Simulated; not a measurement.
# MnRh (Pm-3m): a series of runs

Aim: see how the results for MnRh move with the level of theory and the settings. Levels: r2SCAN, PBE. Tasks: single point, equation of state, phonons.

Program: an electronic-structure code. These are calculated values, not measurements. Logs are shortened: lines on timing, memory, paths and dates and some standing lists are left out, and cuts for length are marked.

## (1) The crystal as given

The structure is cubic, space group Pm-3m (No. 221). The conventional cell has a = 3.044 Å, b = 3.044 Å, c = 3.044 Å, α = 90.00°, β = 90.00°, γ = 90.00°. Rh (site symmetry m-3m) has 8 Mn at 2.64 Å as nearest neighbours. Around Mn (site symmetry m-3m) lie 8 Rh at 2.64 Å.

## (2) Single point, r2SCAN, collinear spin, ferromagnetic start, 13.26 Å³/atom (volume scaled by 0.94)

The input, input.yaml:

```yaml
crystal:
  lattice:
    - [2.9818601149, 0.0, 0.0]
    - [0.0, 2.9818601149, 0.0]
    - [0.0, 0.0, 2.9818601149]
  atoms:
    - { symbol: Rh, position: [0.5, 0.5, 0.5], spin: 0.6 }
    - { symbol: Mn, position: [0.0, 0.0, 0.0], spin: 4.0 }
hamiltonian:
  xc: r2scan
  pseudopotentials: { kind: paw }
magnetization:
  spin_polarized: true
kpoints:
  mp_grid: { grid: [9, 9, 9] }
scf:
  occupations: { method: fermi_dirac, width: 0.05 }
output:
  forces: true
  stress: true
  eigenvalues: true
  write_density: true
  write_potential: true
  elf: true
  volumetric_format: npy
```

Potentials or basis: built-in PAW.

The run is started by

```bash
$ dft run input.yaml --threads 2 --pin off --max-ram 5632MiB --backend cpu --events-out ev --progress --plain --runs-dir out
```

Standard output:

```text
Warning: RAYON_NUM_THREADS=2 ignored (pool sized by the plan → 2); use --threads N
Engine: dft, x86_64-unknown-linux-gnu
Pseudopotentials: kind: paw
Pseudopotential: Rh, paw, valence charge 17, recommended cutoff 500 eV (meta_gga), Rh.paw
Pseudopotential: Mn, paw, valence charge 15, recommended cutoff 500 eV (meta_gga), Mn.paw
Functional definition: r2SCAN
  parameter k0 = 0.174
  parameter k1 = 0.065
  parameter a1 = 4.9479
  exchange = r2scan_x(k0 = k0, k1 = k1, a1 = a1)
  correlation = r2scan_c
Crystal: 2 atoms, lattice volume = 26.513 Å³
Basis set: ecut = 500 eV, 691 PW (Γ), exchange–correlation on 96×96×96 points (64 copies of the dense FFT grid, shifted against one another)
Bands: 23, of which v1, the nominal top of the filled ones, is band 16 counted from 1 (15 counted from 0)
Symmetry: 48 space group operations
Space group: Pm-3m (ITA 221), of the structure as read, at distance tolerance 3.0e-5 Å
Magnetic group: BNS 221.92 (UNI 1594), of the structure as read, at distance tolerance 3.0e-5 Å
k-points: 35 of 729
Non-local potential: Rh, projectors of the file, l = 0: 3, l = 1: 2, l = 2: 2, l = 3: 1
Non-local potential: Mn, projectors of the file, l = 0: 3, l = 1: 2, l = 2: 3, l = 3: 1
PAW form: soft (Blöchl's): semilocal exchange-correlation on the pseudo side does not see the compensation charge
PAW frozen core: Rh, regenerated for the run's functional (the file was generated under x = pbe(κ = 0.804, μ = 0.2195149727645171), c = pbe(β = 0.06672455060314922))
PAW frozen core: Mn, regenerated for the run's functional (the file was generated under x = pbe(κ = 0.804, μ = 0.2195149727645171), c = pbe(β = 0.06672455060314922))
PAW one-centre angular grid: Rh, 590 points (default); XC on 160 Gauss nodes
PAW one-centre angular grid: Mn, 590 points (default); XC on 160 Gauss nodes
Initial density: superposition of atomic densities (chi_scale 0.1, normalization cell)
Starting moments: Σ|m| = 4.6 μB on 2 of 2 sites
Initial wavefunctions: pseudopotential atomic-orbital guess
Functional: x = r2scan, c = r2scan; τ floored in thin density (d = 2e-4 eV/Å³)
SCF iter   1: F=—  HF=-10320.330863 eV  |F-HF|=—  |Δ(HF+E_count)|=         —  Δρ=5.20e-2 (↑5.02e-2 ↓5.20e-2)  dr2=2.30e0  dr2_τ=2.15e-2  dr2_m=1.23e-1  M=4.005 μB ∫|m|=4.075 μB  β_m=1.00  ethr=3.10e-3  ⟨swp⟩=5.0  Hψ=6273  notcnv=0
Mixer restart at iter 1: flushing history
preconditioner: auto → none  [metal: Δε(μ)=0.025 eV  Ē_g=10.122 eV  σ=0.050 eV  W_gap=0.12  n_scr=6 (ndim 8)  ℏωp=28.8 eV  f_vac=0.000  D(μ)=1.67/eV (n_scr^D=18)  sad-step TF]
[... 9 lines left out ...]
SCF iter  10: F=—  HF=-10320.080022 eV  |F-HF|=—  |Δ(HF+E_count)|=   3.48e-5  Δρ=3.18e-5 (↑3.18e-5 ↓2.69e-5)  dr2=2.46e-7  dr2_τ=1.16e-8  dr2_m=9.15e-8  M=4.096 μB ∫|m|=4.312 μB  β_m=1.00  ethr=1.55e-8  ⟨swp⟩=2.0  Hψ=2443  notcnv=0  defer=96  κ⁻¹=9.4e-5(r=6)
SCF iter  11: F=—  HF=-10320.080024 eV  |F-HF|=—  |Δ(HF+E_count)|=   2.34e-6  Δρ=1.43e-5 (↑1.43e-5 ↓1.12e-5)  dr2=1.21e-7  dr2_τ=3.23e-9  dr2_m=4.20e-9  M=4.096 μB ∫|m|=4.312 μB  β_m=1.00  ethr=7.68e-10  ⟨swp⟩=2.0  Hψ=2738  notcnv=0  defer=96  κ⁻¹=7.4e-6(r=7)
SCF iter  12: F=—  HF=-10320.080024 eV  |F-HF|=—  |Δ(HF+E_count)|=   2.46e-7  Δρ=6.09e-6 (↑6.09e-6 ↓5.95e-6)  dr2=1.49e-8  dr2_τ=8.31e-10  dr2_m=1.04e-9  M=4.096 μB ∫|m|=4.312 μB  β_m=1.00  ethr=3.78e-10  ⟨swp⟩=2.1  Hψ=2068  notcnv=0  defer=96  κ⁻¹=2.2e-6(r=8)
SCF iter  13: F=-10320.080024 eV  HF=-10320.080024 eV  |F-HF|=1.16e-8  |Δ(HF+E_count)|=   3.03e-7  Δρ=4.37e-6 (↑4.37e-6 ↓4.19e-6)  dr2=1.48e-8  dr2_τ=1.55e-10  dr2_m=9.75e-10  M=4.096 μB ∫|m|=4.312 μB  ethr=4.65e-11  ⟨swp⟩=8.3  Hψ=10132  notcnv=0
SCF 1 converged in 13 iterations: F = -10320.080024 eV  dr2 = 1.48e-8
this state was not tested for a lower state beside it, because the mixer in use, unlike msr1, does not test its closes by its own steps (another_mixer; see scf.mixing.algorithm and scf.lower_state_search)
SCF converged after 13 iterations
Magnetization: 4.0964 μB (18.0482 up, 13.9518 down)
Absolute magnetization: 4.3053 μB (∫|ρ↑−ρ↓|, with the PAW one-centre terms)
Spin contamination: 0.1969 ħ² per cell (⟨S²⟩ above its minimum at these occupations)
Per-site moments (μB) at R_I (Å): [(0.4790062545995013, 1.0652262266394315), (3.613785464838045, 1.0652262266394315)]
Free energy (F): -10320.080024 eV
Harris-Foulkes:  -10320.080024 eV  (|F-HF|=1.16e-8)
Internal energy: -10320.064906 eV  (E = F + TS)
E sigma→0 (E₀):  -10320.072465 eV
Entropy (-TS):   -0.015118 eV (-7.559 meV/atom)
Fermi energy:    19.564832 eV
--- Per-component energies (eV) ---
  E_band       = -326.782642
  E_kinetic    = 876.910490
  E_local      = -3323.609904  (includes V_loc(G=0)·N_el)
  E_nonlocal   = 603.734774
  E_hartree    = 1276.614646
  E_xc         = -326.801339
  E_vxc        = -476.422087  (∫ρ·V_xc dr)
  E_paw        = -4917.448569  (= ΣΔE_a)
  E_vpaw       = -593.235173  (= ΣTr[D̂ρ^β])
  E_aug_tail   = 0.000573  (compensation charges beyond the density's cutoff)
  E_vtau       = 32.614430  (kinetic-family band-sum trace: ∫τ·v_τ [+ j·A + Jᵃ·Aᵃ] dr)
  E_ewald      = -4508.812576
  E_core_change = -0.653003  (= ΣΔE_core)
  E_smearing   = -0.015118  (= −TS)
  E_closure    = -0.000000  (closes the sum)
  Σ components = -10320.080024   (vs F -10320.080024, Δ=0.00e0)
--- Forces (eV/Å), atoms counted from 1 ---
  atom   1  Rh     0.00000000    -0.00000000     0.00000000
  atom   2  Mn    -0.00000000    -0.00000000    -0.00000000
  max |Σ_I F_I| component: 1.03e-29 eV/Å
--- Stress (GPa, compression-positive) ---
        8.534916       0.000000       0.000000
        0.000000       8.534916       0.000000
        0.000000       0.000000       8.534916
  P = ⅓ Tr σ = 8.5349 GPa (85.349 kbar)
--- Band table (eV; the first three rows and the last of 70) ---
  k-point 0 ↑: bands = ["-64.8705", "-61.2005", "-32.3211", "-32.3211", "-32.3211", "-28.2429", "-28.2429", "-28.2429", "11.2750", "13.6045", "13.6045", "16.5677", "16.5677", "16.5677", "18.1203", "18.1203", "19.8832", "19.8832", "19.8832", "29.0538", "29.0538", "29.0538", "36.5957"]
  k-point 1 ↑: bands = ["-64.8698", "-61.1995", "-32.3269", "-32.3196", "-32.3196", "-28.2616", "-28.2430", "-28.2430", "11.5355", "13.7243", "13.7663", "16.5686", "16.5686", "16.6499", "17.9693", "18.1808", "19.5747", "19.5747", "19.7806", "27.8137", "29.6436", "29.6436", "36.2937"]
  k-point 2 ↑: bands = ["-64.8679", "-61.1971", "-32.3415", "-32.3157", "-32.3157", "-28.3087", "-28.2431", "-28.2431", "12.2690", "14.0742", "14.1903", "16.5944", "16.5944", "16.8861", "17.5390", "18.3544", "18.8636", "18.8636", "19.4927", "25.3871", "31.1832", "31.1832", "35.6366"]
  k-point 34 ↓: bands = ["-60.5932", "-59.6707", "-27.7934", "-27.7791", "-27.7791", "-27.2036", "-27.2036", "-27.1887", "15.3371", "15.4477", "15.4477", "18.8107", "18.8107", "18.8535", "20.6839", "20.6839", "23.3406", "23.3406", "27.9683", "29.2542", "29.2542", "30.4454", "31.4285"]
```

rho_z.tsv:

```text
# z_ang	rho[e/angstrom^3]	rho_spin[e/angstrom^3]
# format = dft-planar-average/11
# lattice	2.981860115	0.000000000	0.000000000
# lattice	0.000000000	2.981860115	0.000000000
# lattice	0.000000000	0.000000000	2.981860115
# sites	2
# site	45	1.490930057	1.490930057	1.490930057
# site	25	0.000000000	0.000000000	0.000000000
0.000000	2.000361e0	5.138774e-1
0.124244	1.855045e0	4.670706e-1
0.248488	1.491600e0	3.569123e-1
0.372733	1.074073e0	2.405087e-1
0.496977	7.464401e-1	1.517752e-1
0.621221	5.750276e-1	9.424743e-2
[... 16 lines left out ...]
2.733372	1.491600e0	3.569123e-1
2.857616	1.855045e0	4.670706e-1
```

v_z.tsv:

```text
# z_ang	v_es[eV]	v_tot_up[eV]	v_tot_dn[eV]
# format = dft-planar-average/11
# xc	r2scan
# density_cutoff_ev	2000
# datasets	Rh=:simpson_from_first_knot:soft:shift=0	Mn=:simpson_from_first_knot:soft:shift=0
# lattice	2.981860115	0.000000000	0.000000000
# lattice	0.000000000	2.981860115	0.000000000
# lattice	0.000000000	0.000000000	2.981860115
# sites	2
# site	45	1.490930057	1.490930057	1.490930057
# site	25	0.000000000	0.000000000	0.000000000
0.000000	8.355108e0	-6.092759e0	-5.362818e0
0.124244	8.590355e0	-5.595476e0	-5.071393e0
0.248488	9.281323e0	-4.669059e0	-3.930659e0
0.372733	1.035953e1	-3.311399e0	-2.432717e0
0.496977	1.160061e1	-1.652414e0	-1.049547e0
0.621221	1.243766e1	-7.220742e-1	1.257189e-2
[... 16 lines left out ...]
2.733372	9.281323e0	-4.669059e0	-3.930659e0
2.857616	8.590355e0	-5.595476e0	-5.071393e0
```

Run time: 22 s. Hardware: 2 threads of Intel Xeon at 2.50GHz (Skylake/Cascade Lake), shared host; peak memory 0.43 GiB.

What came out:

```yaml
Free_energy: -10320.0800 eV
Pressure: 8.5 GPa
Band_gap_on_the_k_mesh: none (metal or under the smearing width)
Net_moment: 4.10 μB per cell
Absolute_moment: 4.31 μB per cell
Site_moments: Rh +0.48; Mn +3.61 μB
```

Caveat: the magnetic or orbital state may not be the lowest; the PAW data sets come from PBE, with cores solved anew for the run's functional, which leaves a small shift of forces and pressure.

## (3) Single point, r2SCAN, collinear spin, ferromagnetic start, 13.54 Å³/atom (volume scaled by 0.96)

Changes to input.yaml since step 2:

```diff
@@ -2,5 +2,5 @@
   lattice:
-    - [2.9818601149, 0.0, 0.0]
-    - [0.0, 2.9818601149, 0.0]
-    - [0.0, 0.0, 2.9818601149]
+    - [3.0028598217, 0.0, 0.0]
+    - [0.0, 3.0028598217, 0.0]
+    - [0.0, 0.0, 3.0028598217]
   atoms:
@@ -21,5 +21 @@
   eigenvalues: true
-  write_density: true
-  write_potential: true
-  elf: true
-  volumetric_format: npy
```

Potentials or basis: built-in PAW.

The run is started by

```bash
$ dft run input.yaml --threads 2 --pin off --max-ram 5632MiB --backend cpu --events-out ev --progress --plain --runs-dir out
```

It took 22 s on 2 threads of Intel Xeon at 2.50GHz (Skylake/Cascade Lake), shared host; peak memory 0.43 GiB.

The run converged. Its results:

```yaml
Free_energy: -10320.1016 eV
Pressure: 3.9 GPa
Band_gap_on_the_k_mesh: none (metal or under the smearing width)
Net_moment: 4.10 μB per cell
Absolute_moment: 4.33 μB per cell
Site_moments: Rh +0.46; Mn +3.65 μB
```

Caveat: the magnetic or orbital state may not be the lowest; the PAW data sets come from PBE, with cores solved anew for the run's functional, which leaves a small shift of forces and pressure.

## (4) Single point, r2SCAN, collinear spin, ferromagnetic start, 13.82 Å³/atom (volume scaled by 0.98)

Changes to input.yaml since step 3:

```diff
@@ -2,5 +2,5 @@
   lattice:
-    - [3.0028598217, 0.0, 0.0]
-    - [0.0, 3.0028598217, 0.0]
-    - [0.0, 0.0, 3.0028598217]
+    - [3.0235698542, 0.0, 0.0]
+    - [0.0, 3.0235698542, 0.0]
+    - [0.0, 0.0, 3.0235698542]
   atoms:
```

The run is started by

```bash
$ dft run input.yaml --threads 2 --pin off --max-ram 5632MiB --backend cpu --events-out ev --progress --plain --runs-dir out
```

It took 21 s on 2 threads of Intel Xeon at 2.50GHz (Skylake/Cascade Lake), shared host; peak memory 0.43 GiB.

The run converged. Its results:

```
Free energy            : -10320.1078 eV
Pressure               : -0.3 GPa
Band gap on the k mesh : none (metal or under the smearing width)
Net moment             : 4.11 μB per cell
Absolute moment        : 4.36 μB per cell
Site moments           : Rh +0.44; Mn +3.69 μB
```

Caveat: the magnetic or orbital state may not be the lowest; the PAW data sets come from PBE, with cores solved anew for the run's functional, which leaves a small shift of forces and pressure.

## (5) Single point, r2SCAN, collinear spin, ferromagnetic start, 14.10 Å³/atom

Changes to input.yaml since step 4:

```diff
@@ -2,5 +2,5 @@
   lattice:
-    - [3.0235698542, 0.0, 0.0]
-    - [0.0, 3.0235698542, 0.0]
-    - [0.0, 0.0, 3.0235698542]
+    - [3.044, 0.0, 0.0]
+    - [0.0, 3.044, 0.0]
+    - [0.0, 0.0, 3.044]
   atoms:
```

The run is started by

```bash
$ dft run input.yaml --threads 2 --pin off --max-ram 5632MiB --backend cpu --events-out ev --progress --plain --runs-dir out
```

Wall time 24 s (2 threads of Intel Xeon at 2.50GHz (Skylake/Cascade Lake), shared host); peak memory 0.44 GiB.

It converged, with:

- Free energy: -10320.1005 eV
- Pressure: -3.8 GPa
- Band gap on the k mesh: none (metal or under the smearing width)
- Net moment: 4.13 μB per cell
- Absolute moment: 4.39 μB per cell
- Site moments: Rh +0.42; Mn +3.73 μB

Caveat: the magnetic or orbital state may not be the lowest; the PAW data sets come from PBE, with cores solved anew for the run's functional, which leaves a small shift of forces and pressure.

## (6) Single point, r2SCAN, collinear spin, ferromagnetic start, 14.38 Å³/atom (volume scaled by 1.02)

Changes to input.yaml since step 5:

```diff
@@ -2,5 +2,5 @@
   lattice:
-    - [3.044, 0.0, 0.0]
-    - [0.0, 3.044, 0.0]
-    - [0.0, 0.0, 3.044]
+    - [3.0641595279, 0.0, 0.0]
+    - [0.0, 3.0641595279, 0.0]
+    - [0.0, 0.0, 3.0641595279]
   atoms:
```

Potentials or basis: built-in PAW.

The run is started by

```bash
$ dft run input.yaml --threads 2 --pin off --max-ram 5632MiB --backend cpu --events-out ev --progress --plain --runs-dir out
```

Wall time 20 s (2 threads of Intel Xeon at 2.50GHz (Skylake/Cascade Lake), shared host); peak memory 0.44 GiB.

The run converged. Its results:

| Property | Result |
| --- | --- |
| Free energy | -10320.0817 eV |
| Pressure | -6.8 GPa |
| Band gap on the k mesh | none (metal or under the smearing width) |
| Net moment | 4.17 μB per cell |
| Absolute moment | 4.43 μB per cell |
| Site moments | Rh +0.41; Mn +3.77 μB |

Caveat: the magnetic or orbital state may not be the lowest; the PAW data sets come from PBE, with cores solved anew for the run's functional, which leaves a small shift of forces and pressure.

## (7) Single point, r2SCAN, collinear spin, ferromagnetic start, 14.67 Å³/atom (volume scaled by 1.04)

Changes to input.yaml since step 6:

```diff
@@ -2,5 +2,5 @@
   lattice:
-    - [3.0641595279, 0.0, 0.0]
-    - [0.0, 3.0641595279, 0.0]
-    - [0.0, 0.0, 3.0641595279]
+    - [3.0840572252, 0.0, 0.0]
+    - [0.0, 3.0840572252, 0.0]
+    - [0.0, 0.0, 3.0840572252]
   atoms:
```

The run is started by

```bash
$ dft run input.yaml --threads 2 --pin off --max-ram 5632MiB --backend cpu --events-out ev --progress --plain --runs-dir out
```

It took 20 s on 2 threads of Intel Xeon at 2.50GHz (Skylake/Cascade Lake), shared host; peak memory 0.43 GiB.

Results (log left out):

```yaml
Free_energy: -10320.0531 eV
Pressure: -9.4 GPa
Band_gap_on_the_k_mesh: none (metal or under the smearing width)
Net_moment: 4.22 μB per cell
Absolute_moment: 4.47 μB per cell
Site_moments: Rh +0.41; Mn +3.81 μB
```

Caveat: the magnetic or orbital state may not be the lowest; the PAW data sets come from PBE, with cores solved anew for the run's functional, which leaves a small shift of forces and pressure.

## (8) Single point, r2SCAN, collinear spin, ferromagnetic start, 14.95 Å³/atom (volume scaled by 1.06)

Changes to input.yaml since step 7:

```diff
@@ -2,5 +2,5 @@
   lattice:
-    - [3.0840572252, 0.0, 0.0]
-    - [0.0, 3.0840572252, 0.0]
-    - [0.0, 0.0, 3.0840572252]
+    - [3.1037014315, 0.0, 0.0]
+    - [0.0, 3.1037014315, 0.0]
+    - [0.0, 0.0, 3.1037014315]
   atoms:
```

The run is started by

```bash
$ dft run input.yaml --threads 2 --pin off --max-ram 5632MiB --backend cpu --events-out ev --progress --plain --runs-dir out
```

Run time: 21 s. Hardware: 2 threads of Intel Xeon at 2.50GHz (Skylake/Cascade Lake), shared host; peak memory 0.44 GiB.

Results (log left out):

```yaml
Free_energy: -10320.0161 eV
Pressure: -11.5 GPa
Band_gap_on_the_k_mesh: none (metal or under the smearing width)
Net_moment: 4.27 μB per cell
Absolute_moment: 4.52 μB per cell
Site_moments: Rh +0.42; Mn +3.86 μB
```

Caveat: the magnetic or orbital state may not be the lowest; the PAW data sets come from PBE, with cores solved anew for the run's functional, which leaves a small shift of forces and pressure.

## (9) Equation of state, r2SCAN, collinear spin, ferromagnetic start

Potentials or basis: built-in PAW.

No new run: the results of the series are fitted here.

Results:

* Equilibrium volume: 13.80 Å³/atom
* Bulk modulus: 188 GPa
* Pressure derivative of the bulk modulus: 6.4

Energy against volume, from the lowest point:
```csv
volume (Å³/atom),energy (meV/atom)
13.257,13.89
13.539,3.08
13.821,0.00
14.103,3.64
14.385,13.06
14.667,27.35
14.949,45.83
```

Caveat: the magnetic or orbital state may not be the lowest; the PAW data sets were made with another functional, which shifts forces and pressure a little.

(Part 1 of 2 ends here.)
